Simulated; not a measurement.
# HgS (Fm-3m): settings compared

Aim: see how the results for HgS move with the level of theory and the settings. Levels: PBEsol+D3(BJ), PBE. Tasks: relaxation of cell and atoms, single point.

All numbers are computed with an electronic-structure code; they aren't measurements. Logs are shortened: lines on timing, memory, paths and dates and some standing lists are left out, and cuts for length are marked.

### 1 Starting point

It takes space group Fm-3m (No. 225, cubic). The conventional cell has a = 5.582 Å, b = 5.582 Å, c = 5.582 Å, α = 90.00°, β = 90.00°, γ = 90.00°. Hg (site symmetry m-3m) is surrounded by 6 S at 2.79 Å. Around S (site symmetry m-3m) lie 6 Hg at 2.79 Å.

Measurements of this composition are mostly on another form, of space group No. 152.

### 2 Relaxation of cell and atoms, PBEsol+D3(BJ)

Contents of input.yaml:

```yaml
crystal:
  lattice:
    - [0.0, 2.790765, 2.790765]
    - [2.790765, 0.0, 2.790765]
    - [2.790765, 2.790765, 0.0]
  atoms:
    - { symbol: Hg, position: [0.0, 0.0, 0.0] }
    - { symbol: S, position: [0.5, 0.5, 0.5] }
hamiltonian:
  xc: pbesol
  pseudopotentials: { kind: paw }
  dispersion: d3bj
kpoints:
  mp_grid: { grid: [8, 8, 8] }
scf:
  occupations: { method: fermi_dirac, width: 0.05 }
output:
  forces: true
  stress: true
relax:
  f_tol: 0.01
  max_steps: 40
  cell: { stress_tol: 0.05 }
```

Potentials or basis: built-in PAW.

Started as:

```bash
dft run input.yaml --threads 2 --pin off --max-ram 5120MiB --backend cpu --events-out ev --progress --plain --runs-dir out
```

Output:

```text
Warning: RAYON_NUM_THREADS=2 ignored (pool sized by the plan → 2); use --threads N
Engine: dft, aarch64-unknown-linux-gnu
Pseudopotentials: kind: paw
Pseudopotential: Hg, paw, valence charge 20, recommended cutoff 420 eV (normal), Hg.paw
Pseudopotential: S, paw, valence charge 6, recommended cutoff 420 eV (normal), S.paw
Functional definition: PBEsol
  exchange = pbesol_x
  correlation = pbesol_c
Crystal: 2 atoms, lattice volume = 43.471 Å³
Basis set: ecut = 420 eV, 869 PW (Γ), exchange–correlation on 54×54×54 points (8 copies of the dense FFT grid, shifted against one another)
Bands: 17, of which v1, the nominal top of the filled ones, is band 13 counted from 1 (12 counted from 0)
Symmetry: 48 space group operations
Space group: Fm-3m (ITA 225), of the structure as read, at distance tolerance 3.5e-5 Å
k-points: 29 of 512
Non-local potential: Hg, projectors of the file, l = 0: 3, l = 1: 2, l = 2: 2, l = 3: 1
Non-local potential: S, projectors of the file, l = 0: 2, l = 1: 2, l = 2: 2
PAW form: soft (Blöchl's): semilocal exchange-correlation on the pseudo side does not see the compensation charge
PAW frozen core: Hg, regenerated for the run's functional, and the local potential with it (the file was generated under x = pbe(κ = 0.804, μ = 0.2195149727645171), c = pbe(β = 0.06672455060314922))
PAW frozen core: S, regenerated for the run's functional, and the local potential with it (the file was generated under x = pbe(κ = 0.804, μ = 0.2195149727645171), c = pbe(β = 0.06672455060314922))
PAW one-centre angular grid: Hg, 590 points (default); XC on 64 Gauss nodes
PAW one-centre angular grid: S, 110 points (default); XC on 64 Gauss nodes
Initial density: superposition of atomic densities (neutral atoms: chi_scale 0, normalization atom), corrected by the library's trained network
Initial wavefunctions: pseudopotential atomic-orbital guess
Functional: x = pbesol(κ = 0.804, μ = 0.12345679012345678), c = pbesol(β = 0.046)
SCF iter   1: F=—  HF=-14553.666147 eV  |F-HF|=—  |Δ(HF+E_count)|=         —  Δρ=5.97e-3  dr2=2.30e-2  ethr=1.77e-3  ⟨swp⟩=5.0  Hψ=2355  notcnv=0
preconditioner: auto → Kerker (q_TF=auto, 2.504 Å⁻¹)  [metal: Δε(μ)=0.066 eV  Ē_g=11.161 eV  σ=0.050 eV  W_gap=0.32  n_scr=14 (ndim 8)  ℏωp=23.9 eV  f_vac=0.009  D(μ)=1.19/eV (n_scr^D=8)]
SCF iter   2: F=—  HF=-14553.661336 eV  |F-HF|=—  |Δ(HF+E_count)|=   4.81e-3  Δρ=3.13e-3  dr2=6.66e-3  ethr=8.83e-5  ⟨swp⟩=1.0  Hψ=725  notcnv=0
SCF iter   3: F=—  HF=-14553.659468 eV  |F-HF|=—  |Δ(HF+E_count)|=   1.87e-3  Δρ=5.52e-4  dr2=1.23e-4  ethr=2.56e-5  ⟨swp⟩=2.1  Hψ=707  notcnv=0
SCF iter   4: F=—  HF=-14553.659515 eV  |F-HF|=—  |Δ(HF+E_count)|=   4.70e-5  Δρ=1.34e-4  dr2=1.12e-5  ethr=4.73e-7  ⟨swp⟩=1.7  Hψ=598  notcnv=0
SCF iter   5: F=—  HF=-14553.659540 eV  |F-HF|=—  |Δ(HF+E_count)|=   2.51e-5  Δρ=3.85e-5  dr2=7.78e-7  ethr=4.32e-8  ⟨swp⟩=2.0  Hψ=750  notcnv=0
SCF iter   6: F=-14553.659541 eV  HF=-14553.659541 eV  |F-HF|=2.17e-8  |Δ(HF+E_count)|=   6.12e-7  Δρ=9.03e-6  dr2=2.49e-8  ethr=3.85e-10  ⟨swp⟩=4.1  Hψ=1639  notcnv=0
SCF 1 converged in 6 iterations: F = -14553.659541 eV  dr2 = 2.49e-8
relax step   1: F+E_penalty+E_count = -14553.65954103 eV  Δ(F+E_penalty+E_count) = +0.000e0 eV  max|allowed force component| = 2.703e-30 eV/Å  Δτ_max = 0.0000 Å  P = -7.363 GPa  Ω = 43.471 Å³  (6 SCF iters, dr2 threshold 1.00e-7 eV, accepted)
Crystal: 2 atoms, lattice volume = 37.418 Å³
Basis set: ecut = 420 eV, 725 PW (Γ), exchange–correlation on 54×54×54 points (8 copies of the dense FFT grid, shifted against one another)
Initial density: handed on by an earlier stage of this run
Initial wavefunctions: those handed on with the density
iter 1 solved again at ethr=8.69e-5 eV; its pass at ethr=3.10e-3 eV (dr2=2.26e-2 eV) is discarded
SCF iter   1: F=—  HF=-14553.755639 eV  |F-HF|=—  |Δ(HF+E_count)|=         —  Δρ=6.33e-3  dr2=2.34e-2  ethr=8.69e-5  ⟨swp⟩=1.0  Hψ=3033  notcnv=0
preconditioner: auto → none  [insulator: Δε(μ)=0.112 eV  Ē_g=11.932 eV  σ=0.050 eV  W_gap=0.51  n_scr=14 (ndim 8)  ℏωp=25.8 eV  f_vac=0.000  D(μ)=0.87/eV (n_scr^D=0)  ε∞_Penn≈5.7]
SCF iter   2: F=—  HF=-14553.749423 eV  |F-HF|=—  |Δ(HF+E_count)|=   6.22e-3  Δρ=2.61e-3  dr2=3.35e-3  ethr=8.69e-5  ⟨swp⟩=2.4  Hψ=863  notcnv=0
SCF iter   3: F=—  HF=-14553.748448 eV  |F-HF|=—  |Δ(HF+E_count)|=   9.75e-4  Δρ=8.81e-4  dr2=1.96e-4  ethr=1.29e-5  ⟨swp⟩=2.5  Hψ=941  notcnv=0
SCF iter   4: F=—  HF=-14553.748457 eV  |F-HF|=—  |Δ(HF+E_count)|=   9.32e-6  Δρ=1.93e-4  dr2=1.16e-5  ethr=7.52e-7  ⟨swp⟩=1.0  Hψ=525  notcnv=0
SCF iter   5: F=-14553.748458 eV  HF=-14553.748458 eV  |F-HF|=1.81e-8  |Δ(HF+E_count)|=   1.83e-7  Δρ=2.24e-5  dr2=6.89e-8  ethr=7.69e-10  ⟨swp⟩=3.0  Hψ=2228  notcnv=0
SCF 2 converged in 5 iterations: F = -14553.748458 eV  dr2 = 6.89e-8
relax step   2: F+E_penalty+E_count = -14553.74845755 eV  Δ(F+E_penalty+E_count) = -8.892e-2 eV  max|allowed force component| = 2.482e-30 eV/Å  Δτ_max = 0.0000 Å  P = +4.573 GPa  Ω = 37.418 Å³  energy of the carried Pulay correction = +1.084e-3 eV  (5 SCF iters, dr2 threshold 2.00e-7 eV, accepted)
Crystal: 2 atoms, lattice volume = 39.526 Å³
Basis set: ecut = 420 eV, 749 PW (Γ), exchange–correlation on 54×54×54 points (8 copies of the dense FFT grid, shifted against one another)
iter 1 solved again at ethr=1.68e-5 eV; its pass at ethr=3.10e-3 eV (dr2=4.36e-3 eV) is discarded
SCF iter   1: F=—  HF=-14553.771600 eV  |F-HF|=—  |Δ(HF+E_count)|=         —  Δρ=2.63e-3  dr2=4.59e-3  ethr=1.68e-5  ⟨swp⟩=1.0  Hψ=3036  notcnv=0
preconditioner: auto → Kerker (q_TF=auto, 2.544 Å⁻¹)  [metal: Δε(μ)=0.099 eV  Ē_g=11.692 eV  σ=0.050 eV  W_gap=0.46  n_scr=14 (ndim 8)  ℏωp=25.1 eV  f_vac=0.002  D(μ)=1.03/eV (n_scr^D=8)]
SCF iter   2: F=—  HF=-14553.770482 eV  |F-HF|=—  |Δ(HF+E_count)|=   1.12e-3  Δρ=1.21e-3  dr2=1.06e-3  ethr=1.68e-5  ⟨swp⟩=1.3  Hψ=539  notcnv=0
SCF iter   3: F=—  HF=-14553.770224 eV  |F-HF|=—  |Δ(HF+E_count)|=   2.57e-4  Δρ=3.42e-4  dr2=4.59e-5  ethr=4.08e-6  ⟨swp⟩=2.2  Hψ=656  notcnv=0
SCF iter   4: F=—  HF=-14553.770241 eV  |F-HF|=—  |Δ(HF+E_count)|=   1.64e-5  Δρ=8.29e-5  dr2=2.91e-6  ethr=1.77e-7  ⟨swp⟩=2.0  Hψ=843  notcnv=0
SCF iter   5: F=-14553.770243 eV  HF=-14553.770242 eV  |F-HF|=9.20e-8  |Δ(HF+E_count)|=   1.88e-6  Δρ=1.86e-5  dr2=1.80e-7  ethr=7.69e-10  ⟨swp⟩=3.0  Hψ=2008  notcnv=0
SCF 3 converged in 5 iterations: F = -14553.770243 eV  dr2 = 1.80e-7
relax step   3: F+E_penalty+E_count = -14553.77024256 eV  Δ(F+E_penalty+E_count) = -2.179e-2 eV  max|allowed force component| = 1.972e-31 eV/Å  Δτ_max = 0.0000 Å  P = -0.905 GPa  Ω = 39.526 Å³  energy of the carried Pulay correction = +6.884e-4 eV  (5 SCF iters, dr2 threshold 2.00e-7 eV, accepted)
Crystal: 2 atoms, lattice volume = 39.162 Å³
iter 1 solved again at ethr=3.44e-7 eV; its pass at ethr=3.10e-3 eV (dr2=8.95e-5 eV) is discarded
SCF iter   1: F=—  HF=-14553.771469 eV  |F-HF|=—  |Δ(HF+E_count)|=         —  Δρ=4.23e-4  dr2=1.15e-4  ethr=3.44e-7  ⟨swp⟩=2.1  Hψ=2849  notcnv=0
preconditioner: auto → Kerker (q_TF=auto, 2.548 Å⁻¹)  [metal: Δε(μ)=0.102 eV  Ē_g=11.717 eV  σ=0.050 eV  W_gap=0.47  n_scr=14 (ndim 8)  ℏωp=25.2 eV  f_vac=0.000  D(μ)=0.99/eV (n_scr^D=8)]
SCF iter   2: F=—  HF=-14553.771445 eV  |F-HF|=—  |Δ(HF+E_count)|=   2.43e-5  Δρ=1.87e-4  dr2=2.48e-5  ethr=3.44e-7  ⟨swp⟩=2.5  Hψ=663  notcnv=0
SCF iter   3: F=—  HF=-14553.771439 eV  |F-HF|=—  |Δ(HF+E_count)|=   6.72e-6  Δρ=5.15e-5  dr2=1.06e-6  ethr=9.52e-8  ⟨swp⟩=2.0  Hψ=573  notcnv=0
SCF iter   4: F=-14553.771439 eV  HF=-14553.771439 eV  |F-HF|=1.60e-8  |Δ(HF+E_count)|=   6.53e-8  Δρ=1.33e-5  dr2=8.60e-8  ethr=7.69e-10  ⟨swp⟩=4.0  Hψ=1631  notcnv=0
SCF 4 converged in 4 iterations: F = -14553.771439 eV  dr2 = 8.60e-8
relax step   4: F+E_penalty+E_count = -14553.77143858 eV  Δ(F+E_penalty+E_count) = -1.196e-3 eV  max|allowed force component| = 3.920e-30 eV/Å  Δτ_max = 0.0000 Å  P = -0.080 GPa  Ω = 39.162 Å³  energy of the carried Pulay correction = +7.554e-4 eV  (4 SCF iters, dr2 threshold 2.00e-7 eV, accepted)
Crystal: 2 atoms, lattice volume = 39.129 Å³
iter 1 solved again at ethr=4.16e-9 eV; its pass at ethr=3.10e-3 eV (dr2=1.08e-6 eV) is discarded
SCF iter   1: F=—  HF=-14553.771450 eV  |F-HF|=—  |Δ(HF+E_count)|=         —  Δρ=4.13e-5  dr2=1.12e-6  ethr=4.16e-9  ⟨swp⟩=2.0  Hψ=2827  notcnv=0
preconditioner: auto → Kerker (q_TF=auto, 2.549 Å⁻¹)  [metal: Δε(μ)=0.103 eV  Ē_g=11.725 eV  σ=0.050 eV  W_gap=0.47  n_scr=14 (ndim 8)  ℏωp=25.2 eV  f_vac=0.000  D(μ)=0.99/eV (n_scr^D=8)]
SCF iter   2: F=—  HF=-14553.771453 eV  |F-HF|=—  |Δ(HF+E_count)|=   3.87e-6  Δρ=2.28e-5  dr2=3.31e-7  ethr=4.16e-9  ⟨swp⟩=1.1  Hψ=495  notcnv=0
SCF iter   3: F=—  HF=-14553.771453 eV  |F-HF|=—  |Δ(HF+E_count)|=   2.68e-8  Δρ=7.04e-6  dr2=2.40e-8  ethr=1.27e-9  ⟨swp⟩=2.0  Hψ=556  notcnv=0
SCF iter   4: F=-14553.771453 eV  HF=-14553.771453 eV  |F-HF|=4.15e-10  |Δ(HF+E_count)|=   9.76e-9  Δρ=1.52e-6  dr2=1.26e-9  ethr=6.18e-11  ⟨swp⟩=4.0  Hψ=1562  notcnv=0
SCF 5 converged in 4 iterations: F = -14553.771453 eV  dr2 = 1.26e-9
relax step   5: F+E_penalty+E_count = -14553.77145342 eV  Δ(F+E_penalty+E_count) = -1.483e-5 eV  max|allowed force component| = 1.997e-30 eV/Å  Δτ_max = 0.0000 Å  P = -0.002 GPa  Ω = 39.129 Å³  energy of the carried Pulay correction = +7.615e-4 eV  (4 SCF iters, dr2 threshold 1.61e-8 eV, accepted)
Initial wavefunctions: pseudopotential atomic-orbital guess (no wavefunctions were taken with the density)
iter 1 solved again at ethr=6.59e-8 eV; its pass at ethr=3.10e-3 eV (dr2=1.71e-5 eV) is discarded
SCF iter   1: F=—  HF=-14553.770597 eV  |F-HF|=—  |Δ(HF+E_count)|=         —  Δρ=2.11e-4  dr2=2.83e-6  ethr=6.59e-8  ⟨swp⟩=3.0  Hψ=3693  notcnv=0
SCF iter   2: F=—  HF=-14553.770594 eV  |F-HF|=—  |Δ(HF+E_count)|=   3.83e-6  Δρ=1.07e-4  dr2=6.50e-7  ethr=1.09e-8  ⟨swp⟩=2.1  Hψ=844  notcnv=0
SCF iter   3: F=—  HF=-14553.770594 eV  |F-HF|=—  |Δ(HF+E_count)|=   4.86e-7  Δρ=1.67e-5  dr2=2.36e-8  ethr=2.50e-9  ⟨swp⟩=2.9  Hψ=849  notcnv=0
SCF iter   4: F=—  HF=-14553.770594 eV  |F-HF|=—  |Δ(HF+E_count)|=   1.12e-8  Δρ=9.16e-7  dr2=1.75e-10  ethr=9.08e-11  ⟨swp⟩=2.0  Hψ=664  notcnv=0
SCF iter   5: F=-14553.770594 eV  HF=-14553.770594 eV  |F-HF|=0.00e0  |Δ(HF+E_count)|=  2.44e-10  Δρ=1.29e-7  dr2=4.97e-12  ethr=1.00e-12  ⟨swp⟩=5.6  Hψ=2038  notcnv=0
SCF 6 converged in 5 iterations: F = -14553.770594 eV  dr2 = 4.97e-12
relax step   6: F+E_penalty+E_count = -14553.77059400 eV  Δ(F+E_penalty+E_count) = +8.594e-4 eV  max|allowed force component| = 1.791e-30 eV/Å  Δτ_max = 0.0000 Å  P = +0.001 GPa  Ω = 39.129 Å³  stress off target by 1.22e-3 GPa  SCF on the basis re-selected at this cell (its energy is not comparable with the rows above)  (5 SCF iters)
basis re-selected at this cell: Δ(F+E_penalty+E_count) = +8.594e-4 eV, ΔP = +0.004 GPa vs the last step (what re-selecting the basis moved, of the pressure what is left beyond the Pulay correction that the steps carried, after the strain that the cell walked since its last selection, with what the two solves' SCF thresholds leave and, on support functions, any second-order correction that the steps lacked; it is no measure of the basis error at this ecutwfc). This SCF's stress stands 1.22e-3 GPa from its target on what of the cell is left free (relax.cell.stress_tol is 5.00e-2 GPa) and its largest allowed force component is 1.79e-30 eV/Å (relax.f_tol is 1.00e-2 eV/Å): within both
SCF converged after 5 iterations
Free energy (F): -14553.770594 eV
Harris-Foulkes:  -14553.770594 eV  (|F-HF|=0.00e0)
Internal energy: -14553.762829 eV  (E = F + TS)
E sigma→0 (E₀):  -14553.766711 eV
Entropy (-TS):   -0.007765 eV (-3.883 meV/atom)
Fermi energy:    12.173554 eV
--- Per-component energies (eV) ---
  E_band       = -399.965763
  E_kinetic    = 710.070433
  E_local      = -2880.670014  (includes V_loc(G=0)·N_el)
  E_nonlocal   = 106.204264
  E_hartree    = 1230.546475
  E_xc         = -314.932287
  E_vxc        = -348.952974  (∫ρ·V_xc dr)
  E_paw        = -10384.584509  (= ΣΔE_a)
  E_vpaw       = -447.711340  (= ΣTr[D̂ρ^β])
  E_aug_tail   = 0.000895  (compensation charges beyond the density's cutoff)
  E_ewald      = -3020.058850
  E_disp       = -0.729837  (pairwise vdW)
  E_core_change = 0.390601  (= ΣΔE_core)
  E_smearing   = -0.007765  (= −TS)
  E_closure    = -0.000000  (closes the sum)
  Σ components = -14553.770594   (vs F -14553.770594, Δ=0.00e0)
--- Forces (eV/Å), atoms counted from 1 ---
  atom   1  Hg     0.00000000    -0.00000000    -0.00000000
  atom   2  S      0.00000000     0.00000000     0.00000000
  max |Σ_I F_I| component: 2.76e-30 eV/Å
--- Stress (GPa, compression-positive) ---
        0.001220       0.000000       0.000000
        0.000000       0.001220       0.000000
        0.000000       0.000000       0.001220
  P = ⅓ Tr σ = 0.0012 GPa (0.012 kbar)
--- Relaxed structure (5 steps of the walk, 5 accepted, 1 SCFs on fresh bases) ---
  F+E_penalty+E_count = -14553.77059400 eV   max|allowed force component| = 1.791e-30 eV/Å   (the final SCF, on the basis selected at the relaxed cell)
  cell:  # Å, volume = 39.1285 Å³
    - [1.0031513691964267e-33, 2.6945595356696876, 2.694559535669687]
    - [2.6945595356696876, 6.863991373083116e-34, 2.694559535669687]
    - [2.6945595356696876, 2.6945595356696876, 8.26521868433048e-34]
  atoms:
    - { symbol: Hg, position: [-1.1501804131282802e-35, 1.8690431713337798e-35, 3.0192235844625773e-35] }
    - { symbol: S, position: [0.5, 0.5, 0.5] }
```

Run time: 3.5 s. Hardware: 2 threads of Arm Neoverse V1, shared host; peak memory 0.31 GiB.

Results:

```
Free energy                            : -14553.7706 eV
Relaxed volume                         : 19.56 Å³/atom
Relaxed cell                           : a = 3.811 Å, b = 3.811 Å, c = 3.811 Å, α = 60.00°, β = 60.00°, γ = 60.00°
Space group after relaxing (to 0.05 Å) : Fm-3m (No. 225)
Energy gained by relaxing              : 55.5 meV/atom
Ionic steps                            : 6
Pressure after relaxing                : 0.0 GPa
```

Step by step:
```csv
step,energy change (eV),largest force (eV/Å),volume (Å³)
1,0.0000,0.0000,43.47
2,-0.0889,0.0000,37.42
3,-0.1107,0.0000,39.53
4,-0.1119,0.0000,39.16
5,-0.1119,0.0000,39.13
6,-0.1111,0.0000,39.13
```

Final structure:
```xyz
2
Lattice="0.0000 2.6946 2.6946 2.6946 0.0000 2.6946 2.6946 2.6946 0.0000" Properties=species:S:1:pos:R:3 pbc="T T T"
Hg    0.0000    0.0000    0.0000
S     2.6946    2.6946    2.6946
```

Caveat: the plane-wave basis is chosen anew once the cell has moved, so the energies of steps on either side of that aren't comparable; the PAW data sets come from PBE, with cores solved anew for the run's functional, which leaves a small shift of forces and pressure. The run has no spin-orbit coupling, so splittings on Hg are missing.

(Continued in part 2 of 2.)
